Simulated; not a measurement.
ScF3: strain energy, fitted

ScF3, Pm-3m, a = 3.973 Å. The structure is a COD entry; whether it is the stable form wasn't checked. The program: LDA, PAW, 420 eV, Γ-centred 6×6×4 mesh on 12 atoms, Gaussian smearing 0.02 eV; no spin polarisation. Series: strain along c alone, the other axes held, atoms relaxed; x is the strain in per cent. The axes a, b, c are those of the computed cell (5.617, 5.617, 6.885 Å), along [1 0 1], [-1 1 0], [-1 -1 1] of the cell named above. y is the free energy over the unstrained cell, V0 = 15.679 Å³/atom.

```tsv
x (%)	y (meV/atom)
-3.0	?
-2.0	2.50
-1.0	0.55
0.0	0.00
1.0	0.64
2.0	2.53
3.0	5.65
```

Q: Fit y = c2 x² + c3 x³ to the other rows, turn c2 into a modulus, and predict the missing energy.

A: Least squares on the rows shown. y = 0.6250 x² + 0.001166 x³. In eV per unit strain² c2 is 6.250; this is C33 with relaxed ions (E = ½ C33 V0 ε²): 2 × 6.250 × 160.2 / (15.679) = 128 GPa. At x = -3.0 the fit asked for gives 5.59 meV/atom. The run gave 5.74 meV/atom, so the fit is 0.15 meV/atom too low, 2.6 % of the span of the series, against an rms of 0.04 meV/atom on the fitted rows. The row lies outside the fitted range. With a term in x⁴ added, a fit to the same known rows predicts 5.56 meV/atom, no real gain.

Cost: 7 runs of about 4.7 core-minutes in all, on Arm Neoverse V1 (shared hosts).